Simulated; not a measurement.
Runs of the program on MoPt. It takes space group P-6m2 (No. 187, hexagonal). The conventional cell has a = 2.821 Å, b = 2.821 Å, c = 4.527 Å, α = 90.00°, β = 90.00°, γ = 120.00°. Pt (site symmetry -6m2) has 6 Mo at 2.79 Å and 6 Pt at 2.82 Å as nearest neighbours. Around Mo (site symmetry -6m2) lie 6 Pt at 2.79 Å and 6 Mo at 2.82 Å. The cell comes from a database or a generator and needn't be the stable form of this composition.

```csv
level,cutoff (eV),gap on the mesh (eV),pressure (GPa),relaxed volume (Å³/atom)
LDA,420,none,0.0,14.72
revPBE,420,none,0.0,15.65
PBEsol,420,none,0.0,(b)
r2SCAN,500,none,0.0,(a)
BLYP,420,none,0.0,16.26
```

Alike in all rows: task relaxation of cell and atoms; potentials or basis built-in PAW; no spin polarisation; cell relaxed; k mesh 11 × 11 × 6; smearing fermi-dirac 0.05 eV.

Task: Fill in the values left out.

Result: (a) 15.23; (b) 14.98.

Caveats: the plane-wave basis is chosen anew once the cell has moved, so the energies of steps on either side of that aren't comparable; the PAW data sets come from PBE, with cores solved anew for the run's functional, which leaves a small shift of forces and pressure.

A k mesh can miss the band edges, and the runs leave out spin-orbit coupling on Mo, Pt.

A gap of «none» marks a metal or a gap under the smearing width.

Runs at the PBE level aren't shown here.

Wall-clock times with 2 atoms in the input: LDA cell relaxation, 9.8 s; revPBE cell relaxation, 11 s; BLYP cell relaxation, 11 s; PBEsol cell relaxation, 12 s; r2SCAN cell relaxation, 27 s. They ran on 2 threads of Arm Neoverse V2. The times give a sense of scale, and aren't a controlled comparison. The hosts were shared, and the program was a development build.
